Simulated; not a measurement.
# RbCaH3: convergence with n extra bands

RbCaH3:

```
Rb Ca H
1.0
     4.54700    0.00000    0.00000
     0.00000    4.54700    0.00000
     0.00000    0.00000    4.54700
Rb Ca H
1 1 3
Cartesian
  0.0664 -0.0224 0.0163
  2.2420 2.3081 2.2808
  2.2453 2.2783 -0.0097
  2.2729 0.0114 2.2319
  0.0224 2.2791 2.3207
```

The cell isn't the ideal one: atoms moved at random, drawn with an rms of 0.05 Å.

* Program: an electronic-structure code
* Task: convergence study
* Functional: r2SCAN
* Potentials or basis: JTH PAW
* Cutoff: 870 eV (not typed: the program's choice for these potentials)
* k mesh: 4 × 4 × 4
* Occupations: cold, width 0.1 eV
* Spin: no spin polarisation

These are the settings of the first run; the series varies n extra bands, with any setting tied to it.

Hardware: 2 threads of Arm Neoverse V1, with other jobs on the host.

```csv
n extra bands,"energy less the tightest run, at zero smearing (meV/atom)",SCF cycles,CPU time (s),peak memory (GiB)
1,0.00,7,28,0.72
2,0.00,7,29,0.72
4,0.00,7,31,0.73
8,0.00,7,34,0.74
16,0.00,7,39,0.77
32,0.00,7,51,0.88
```

Against the tightest run, the energy stays within 1 meV/atom from 1 on. The tightest run that finished is the yardstick and may itself not be fully converged.
